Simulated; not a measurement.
# YB₂: how the axes shrink under pressure

YB₂, P6/mmm, a = 3.273 Å, c = 3.826 Å. The structure is a COD entry; whether it is the stable form wasn't checked. The program: PBEsol, PAW, 420 eV, Γ-centred 15×15×12 mesh on 3 atoms, Gaussian smearing 0.10 eV; no spin polarisation. Cell and atoms are relaxed at each pressure, and no other structure is tried, so the rows at high pressure may lie past a change of phase. y = 100 ln(c/c0) with c0 = 3.8258 Å, so nearly a change in per cent. The pressures are the targets, met within 0.04 GPa.

| P (GPa) | y | 100 ln(a/a0) |
| --- | --- | --- |
| -3.0 | ? | ? |
| 0.0 | 0.00 | 0.00 |
| 3.0 | -0.54 | -0.58 |
| 8.0 | -1.39 | -1.45 |
| 15.0 | -2.41 | -2.58 |
| 30.0 | -4.27 | -4.78 |
| 60.0 | -7.01 | -8.40 |

Q: Fit y = c1 P + c2 P² to the other rows, give the linear compressibility along c, and predict the missing y.

A: Least squares on the rows shown. y = −0.1723 P + 0.0009283 P². The linear compressibility along c is −c1/100 = 1.72 per TPa, against 1.81 along a from the same fit to the last column (its missing entry is 0.61): the crystal is about as stiff along both at low pressure. The runs next to zero pressure give 1.84 and 1.98, so a parabola over the whole range misstates the start. With a term in P³ added, the coefficient of P becomes -0.1852, 7 % more, which shows how far this figure hangs on the form. At P = -3.0 the fit asked for gives 0.53. The run gave 0.57, so the fit is 0.04 too low, within the rms miss on the fitted rows (0.05).

Time and hardware: 7 of the runs behind this (inputs of 3 atoms) took 32 to 49 s of wall time each (median 38 s), on one thread (processor not recorded). Among them: PBEsol cell relaxation, 32 s. The program was a development build.
